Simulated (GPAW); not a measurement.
Mg2Ge:

```xyz
3
Lattice="0.0000 3.1890 3.1890 3.1890 0.0000 3.1890 3.1890 3.1890 0.0000" Properties=species:S:1:pos:R:3 pbc="T T T"
Ge    0.0000    0.0000    0.0000
Mg    4.7835    4.7835    4.7835
Mg    1.5945    1.5945    1.5945
```

Base run:

| Quantity | Value |
| --- | --- |
| Program | GPAW 26.7.0 |
| Functional | PBE |
| Potentials or basis | GPAW PAW data sets (gpaw-data 1.2.1) |
| Cutoff | 800 eV |
| Basis | pw |
| k mesh | 7 × 7 × 7 |
| Occupations | fermi-dirac, width 0.05 eV |
| Spin | no spin polarisation |

Its results: band gap on the k mesh 0.27 eV, indirect (least direct gap 1.08 eV); pressure 1.1 GPa.

Task: The run is repeated on the same cell with these changes: functional from PBE to PBEsol; potentials or basis from GPAW PAW data sets (gpaw-data 1.2.1) to PAW data sets generated in the run's folder for this functional. What comes out?

Result: Band gap on the k mesh 0.21 eV, indirect (least direct gap 1.02 eV); pressure -0.2 GPa.

Caveats: the mesh misses the band edges, which the band path finds closer together.

Wall times with 3 atoms in the input: PBE band structure, 1.7 min; PBEsol band structure, 1.7 min. They ran on one thread of AMD EPYC 7R43 (Zen 3). The times give a sense of scale, and aren't a controlled comparison. The hosts were shared with other jobs.
